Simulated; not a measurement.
**CsH: the effect of functional**

Crystal: CsH.

```
Cs H
1.0
     0.00000    3.12292    3.12292
     3.12292    0.00000    3.12292
     3.12292    3.12292    0.00000
Cs H
1 1
Direct
  0.00000 0.00000 0.00000
  0.50000 0.50000 0.50000
```

The cell isn't the ideal one: volume scaled by 0.94.

Alike in all runs:

| Quantity | Value |
| --- | --- |
| Program | unnamed code |
| Task | single point |
| Potentials or basis | built-in PAW |
| k mesh | 7 × 7 × 7 |
| Occupations | fermi-dirac, width 0.05 eV |
| Spin | no spin polarisation |

```csv
functional,cutoff,gap on the mesh (eV),pressure (GPa)
LDA,420 eV (not typed: the program's choice for these potentials),?,?
PBEsol,420 eV (not typed: the program's choice for these potentials),2.34,0.0
r2SCAN,500 eV (not typed: the program's choice for these potentials),2.85,0.7
```

Q: What does the run with functional LDA give?

A: gap on the mesh 2.17 eV; pressure -0.8 GPa.

Caveats: odd divisions of the mesh miss points on the zone boundary, where band edges often lie, so the gap on the mesh can be too wide; spin-orbit coupling is left out, which moves the levels of the heavy elements; the PAW data sets come from PBE, with cores solved anew for the run's functional, which leaves a small shift of forces and pressure.

A k mesh can miss the band edges.

Runs at the PBE level aren't shown here.

Wall-clock times with 2 atoms in the input: LDA single point, 0.56 s; PBEsol single point, 0.74 s; r2SCAN single point, 1.9 s. They ran on 2 threads of Arm Neoverse V2. Launch command: `dft run input.yaml --threads 2 --pin off --max-ram 5632MiB --backend cpu --events-out ev --progress --plain --runs-dir out`. This isn't a like-for-like benchmark. The hosts were shared, so the times are rough. The program was a development build.
